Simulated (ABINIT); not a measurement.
ZrO2, 3 atoms in the cell. It takes space group Fm-3m (No. 225, cubic). The conventional cell has a = 5.090 Å, b = 5.090 Å, c = 5.090 Å, α = 90.00°, β = 90.00°, γ = 90.00°. Zr (site symmetry m-3m) has 8 O at 2.20 Å as nearest neighbours. Around O (site symmetry -43m) lie 4 Zr at 2.20 Å. Measurements of this composition are mostly on another form, of space group No. 14.

- Program: ABINIT 10.8.3 (patched build)
- Task: single point
- Functional: r2SCAN
- Potentials or basis: JTH PAW PBE v2.0
- Cutoff: 762 eV
- k mesh: 9 × 9 × 9
- Occupations: fermi-dirac, width 0.05 eV
- Spin: no spin polarisation
- Fine-grid cutoff: 1360.57 eV

Potentials or basis: JTH PAW PBE v2.0.

The run is started by

```console
$ mpirun --bind-to none -np 4 abinit run.abi > log 2>&1
```

Hardware: 4 MPI ranks on AMD EPYC 9R45 96-Core Processor (Zen 5) (shared host).

Problem. Estimate the wall time of this run.

Solution. It took 19 s on 4 MPI ranks on AMD EPYC 9R45 96-Core Processor (Zen 5), with other jobs on the host, peak memory 0.56 GiB a rank. Counts: scf iterations 11, mpi ranks 4, k points 35, bands 16, plane waves 1592.
